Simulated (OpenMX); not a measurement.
## CaTiF6 under changes of volume

One of the cells (16.988 Å³/atom); the others are scaled copies at fixed shape and fractional positions:

```xyz
8
Lattice="2.8855 1.6659 4.7120 -2.8855 1.6659 4.7120 0.0000 -3.3319 4.7120" Properties=species:S:1:pos:R:3 pbc="T T T"
Ca    0.1107    0.3227    7.8286
Ti    2.6599   -1.3028    9.4063
F    -1.3905    0.7862    5.1321
F    -0.3169   -2.1138    5.8678
F     1.7775    0.8805    5.5657
F     1.5057   -0.4723    8.7837
F    -1.4330   -1.3332    8.0286
F    -0.0279    1.5668    8.2872
```

| Quantity | Value |
| --- | --- |
| Program | OpenMX 3.8.5 |
| Functional | PBE |
| Potentials or basis | OpenMX 2013 PBE set, Ca9.0-s3p2, Ti7.0-s2p2d1, F6.0-s2p2, fixed grid of 56 × 56 × 56 points |
| k mesh | 7 × 7 × 7 |
| Occupations | fermi-dirac, width 0.05 eV |
| Spin | no spin polarisation |

```csv
volume (Å³/atom),energy over the lowest point (meV/atom),gap on the mesh (eV),largest force (eV/Å)
15.969,958.78,1.50,91.536
16.309,769.80,1.52,88.512
16.648,593.68,1.53,85.595
16.988,?,?,?
17.328,276.31,1.55,80.100
17.668,133.39,1.55,77.497
18.008,0.00,1.56,75.002
```

What does the run at 16.988 Å³/atom give?

Energy over the lowest point 429.48 meV/atom; gap on the mesh 1.54 eV; largest force 82.798 eV/Å.

Worked out: A Birch-Murnaghan fit of order 3 (a polynomial in V^(-2/3)) to the other rows has no minimum within the range. It gives 429.51 meV/atom at 16.988 Å³/atom, against the run's 429.48. A straight line through the other rows of the gap, of slope 0.465 eV per unit of ln V, gives 1.54 eV, against the run's 1.54.

Energies are extrapolated to zero smearing.

Caveats: the transition metal has a single d function, too few for pressures, volumes and moments; an odd mesh through Γ misses points on the zone boundary, where band edges often lie; the basis of atomic orbitals isn't converged, which shifts pressures, moduli and gaps; forces of over 1 eV/Å show positions far from the minimum, so gaps and moduli don't describe the material at rest.

Run times: 7 timed runs behind this (PBE single point; inputs of 8 atoms) took 2 to 2.3 min of wall time each (median 2.1 min), on one thread of Arm Neoverse V1. Launch command: `openmx CaTiF6.dat -nt 1 > CaTiF6.std`. The hosts were shared, so the times are rough.
